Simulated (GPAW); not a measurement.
The system is Cu3SbS4.

```
Sb Cu S
1.0
    -2.69555    2.69555    5.38165
     2.69555   -2.69555    5.38165
     2.69555    2.69555   -5.38165
Sb Cu S
1 3 4
Direct
  0.00000 0.00000 0.00000
  0.50000 0.50000 0.00000
  0.75000 0.25000 0.50000
  0.25000 0.75000 0.50000
  0.87469 0.38315 0.00000
  0.12531 0.12531 0.50846
  0.38315 0.87469 0.00000
  0.61685 0.61685 0.49154
```

Base run:

- Program: GPAW 26.7.0
- Functional: PBE
- Potentials or basis: GPAW PAW data sets (gpaw-data 1.2.1)
- Cutoff: 600 eV
- Basis: pw
- k mesh: 5 × 5 × 5
- Occupations: fermi-dirac, width 0.05 eV
- Spin: no spin polarisation
- Hubbard terms: Cu d U = 4 eV

Its results: band gap on the k mesh 0.12 eV, direct; pressure 3.1 GPa; largest force 0.346 eV/Å.

Task: The run is repeated on the same cell with these changes: hubbard terms from Cu d U = 4 eV to Cu d U = 5 eV. What comes out?

Result: Band gap on the k mesh 0.19 eV, direct; pressure 3.2 GPa; largest force 0.261 eV/Å.

Caveats: with these Cu and Au data sets, volumes or pressures lay over 1.5 % or 2 GPa off other programs in two to four cells of ten; spin-orbit coupling is left out, which moves the levels of the heavy elements; an odd mesh through Γ misses points on the zone boundary, where band edges often lie.

Time and hardware: of two timed runs behind this (PBE+U single point; inputs of 8 atoms), the shorter took 2.4 min of wall time and the longer 3 min, on one thread of AMD EPYC 7R43 (Zen 3). The hosts were shared with other jobs, which can slow a run.
